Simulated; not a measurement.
Wanted: the native input for a run.

```
Task                : density of states
Functional          : PBEsol
Potentials or basis : all-electron PAW datasets made for the crystal
Cutoff              : 540 eV (chosen from the basis error)
k mesh              : 7 × 7 × 7
Occupations         : fermi-dirac, width 0.05 eV
Spin                : no spin polarisation
```

The system is TaF3.

```
Ta F
1.0
     3.90120    0.00000    0.00000
     0.00000    3.90120    0.00000
     0.00000    0.00000    3.90120
Ta F
1 3
Direct
  0.00000 0.00000 0.00000
  0.00000 0.00000 0.50000
  0.00000 0.50000 0.00000
  0.50000 0.00000 0.00000
```

The input as run:

input.yaml

```yaml
crystal:
  lattice:
    - [3.9012, 0.0, 0.0]
    - [0.0, 3.9012, 0.0]
    - [0.0, 0.0, 3.9012]
  atoms:
    - { symbol: Ta, position: [0.0, 0.0, 0.0] }
    - { symbol: F, position: [0.0, 0.0, 0.5] }
    - { symbol: F, position: [0.0, 0.5, 0.0] }
    - { symbol: F, position: [0.5, 0.0, 0.0] }
kpoints:
  mp_grid: { grid: [7, 7, 7] }
scf:
  occupations: { method: fermi_dirac, width: 0.05 }
hamiltonian:
  xc: pbesol
  pseudopotentials: { kind: all_electron, datasets: crystal }
output:
  forces: true
  stress: true
  eigenvalues: true
  dos: { projected: false, de: 0.2, e_range: [-20, 6] }
  elf: true
  volumetric_format: npy
```

Potentials or basis: all-electron PAW datasets made for the crystal.

The run is started by

```console
$ dft run input.yaml --threads 2 --pin off --max-ram 8192MiB --backend cpu --events-out ev --progress --plain --runs-dir out
```

It gave:

```yaml
Pressure: 20.5 GPa
Band_gap_on_the_k_mesh: none (metal or under the smearing width)
```

Caveat: the program warned that the printed levels may be off, so bands, gaps and densities of states are rough; so large a pressure means that the cell lies far from this level's equilibrium, or that cutoff or potentials fall short; the density of states is complete only up to the lowest level of the last band computed.

Run time: 6.6 s on 2 threads of Arm Neoverse V2 (shared host), peak memory 0.61 GiB.
